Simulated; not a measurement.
The system is NbB2.

```xyz
3
Lattice="3.0860 0.0000 0.0000 -1.5430 2.6726 0.0000 0.0000 0.0000 3.3060" Properties=species:S:1:pos:R:3 pbc="T T T"
Nb    0.0000    0.0000    0.0000
B     1.5430    0.8909    1.6530
B     0.0000    1.7817    1.6530
```

Base run:

* Program: an electronic-structure code
* Functional: PBEsol
* Potentials or basis: built-in PAW
* Cutoff: 420 eV
* Density cutoff: 1680 eV
* k mesh: 7 × 7 × 6
* Occupations: fermi-dirac, width 0.05 eV
* Spin: spin-orbit coupling, no magnetisation

Its results: band gap on the k mesh none (metal or under the smearing width); pressure 0.6 GPa.

Q: The run is repeated on the same cell with these changes: functional from PBEsol to LDA. What comes out?

A: Band gap on the k mesh none (metal or under the smearing width); pressure -4.9 GPa.

LDA binds more tightly than PBEsol, so the same cell stands under less pressure.

Caveats: the PAW data sets come from PBE, with cores solved anew for the run's functional, which leaves a small shift of forces and pressure.

Not every run made on this cell is shown here.

Wall-clock times with 3 atoms in the input: LDA band structure with spin-orbit coupling, 5.1 s; PBEsol band structure with spin-orbit coupling, 5.8 s. They ran on 2 threads of Intel Xeon Platinum 8375C (Ice Lake). This isn't a like-for-like benchmark. The hosts were shared with other jobs. The program was a development build.
